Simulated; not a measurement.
Relaxed sheet of InClO, cell area A = 14.625 Å²:

```xyz
6
Lattice="3.5555 0.0000 0.0000 0.0000 4.1134 0.0000 0.0000 0.0000 37.2855" Properties=species:S:1:pos:R:3 pbc="T T F"
Cl    0.0000    2.0567   15.8095
In    1.7778    2.0567   17.6287
O     1.7778    0.0000   18.2716
O     0.0000    2.0567   19.0140
In    0.0000    0.0000   19.6568
Cl    1.7778    0.0000   21.4760
```

Level of theory: DFT PBE+D3(BJ), scalar-relativistic, plane waves, PAW. Settings: cutoff 420 eV, Γ-centred mesh 6×6×1 on the computed 6-atom cell, Gaussian smearing of 0.02 eV; no spin polarisation. No periodic images along c.

Under strain along x with y held, atoms relaxed, stress positive in compression; ΔE is the free energy at this smearing, of which the stress is the derivative:

```
strain (%)  σxx (N/m)  σyy (N/m)  ΔE (meV/cell) thickness (Å)
        -2      1.984      0.588          17.78          5.723
        +2     -1.843     -0.594          17.26          5.612
```

**Question.** Which in-plane elastic constants follow from the stresses?

**Answer.** Central differences over Δε = 0.04 give C11 = 95.7 N/m from the stress along the strain and C12 = 29.5 N/m from the stress across it.

**Question.** Do the energies agree?

**Answer.** The second difference [ΔE(−ε) + ΔE(+ε)]/(A·ε²) = (17.78 + 17.26) meV/(14.625 Å² × 0.0004) × 16.02 N/m per eV/Å² = 96.0 N/m should equal C11 = 95.7 N/m; they differ by 0.3 %, so the two routes agree. The stress in compression and in tension differ in size because of the third-order constants.

**Question.** The unstrained thickness between the outer atoms is 5.666 Å. How does it respond?

**Answer.** d ln t/dε = (5.612 − 5.723)/(5.666 × 0.04) = -0.49: the sheet thins as it is stretched, as its bonds turn towards the plane.

**Question.** The gap on the k mesh is 2.753 eV at −2 %, 2.653 eV unstrained and 2.547 eV at +2 %. What is its slope?

**Answer.** On the stretched side -53 meV a percent, on the compressed side -50 meV a percent.

Wall times with 6 atoms in the input, where recorded: PBE+D3(BJ) cell relaxation (2 runs), 37 s to 2.1 min each; PBE+D3(BJ) relaxation (3 runs), 2.1 to 2.6 min each. They ran on 2 threads (processor not recorded). Launch command: `dft run input.yaml --threads 2 --pin off --max-ram 6144MiB --backend cpu --events-out ev --progress --plain --runs-dir out`. This isn't a like-for-like benchmark. The program was a development build.
